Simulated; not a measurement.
## RbO$_{2}$: levels along high-symmetry lines

```yaml
crystal:
  lattice:
    - [-2.12600, 2.12600, 3.52200]
    - [2.12600, -2.12600, 3.52200]
    - [2.12600, 2.12600, -3.52200]
  atoms:
    - { symbol: Rb, position: [0.00000, 0.00000, 0.00000] }
    - { symbol: O, position: [0.40500, 0.40500, 0.00000] }
    - { symbol: O, position: [0.59500, 0.59500, 0.00000] }
```

Atoms are numbered in the order listed.

The cell is COD entry 1538157, as deposited and not checked against the literature; nothing was relaxed. It is an old determination, and later ones may differ.

Theory: DFT, PBE, all-electron LAPW, scalar-relativistic.

Sampling and basis: a Γ-centred 8×8×8 k mesh, Fermi–Dirac smearing of 0.01 eV, basis error target 0.5 meV/atom, no spin polarisation.

Points in fractions of the reciprocal vectors of this cell: Γ (0, 0, 0), X (0, 0, 0.5), P (0.25, 0.25, 0.25), N (0, 0.5, 0), M (0.5, 0.5, -0.5), S (0.341, 0.659, -0.341), S0 (-0.341, 0.341, 0.341). The path joins them by straight lines in the order Γ–X–P–N–Γ–M–S–S0–Γ; legs that retrace an earlier one aren't tabulated. Energies are in eV from the Fermi level.

(1) Is there a gap?

(2) List the levels between -20 and 5.5 eV at the symmetry points.

## Answers

(1) none: with an odd electron count and no spin polarisation the bands can't all be full, a metal in this set-up (spin order or a larger cell could open a gap).

(2) 
Γ: -14.00, -9.94 (×2), -9.87, -6.59, -4.95 (×2), -0.34 (×2), 3.84
X: -14.12, -10.36, -10.19, -9.83, -6.34, -4.98, -4.90, -0.76, 0.11
P: -14.05, -10.28 (×2), -10.10, -6.01, -4.95 (×2), -0.30 (×2)
N: -14.06, -10.20, -10.02, -9.89, -6.01, -5.39, -5.23, -0.15, -0.02, 4.86
M: -14.31, -10.05 (×2), -9.81, -6.19, -4.98 (×2), 0.16 (×2), 4.93
S: -14.22, -10.10, -9.95, -9.83, -6.25, -5.26, -5.15, -0.03, 0.08
S0: -14.22, -10.10, -9.95, -9.83, -6.25, -5.26, -5.15, -0.03, 0.08

The run behind this (3 atoms in its input) needed 4.1 min of wall time on one thread (processor not recorded). Launch command: `dft run input.yaml --threads 1 --pin off --max-ram 3072MiB --backend cpu --events-out ev --progress --plain --runs-dir out`. The program was a development build.
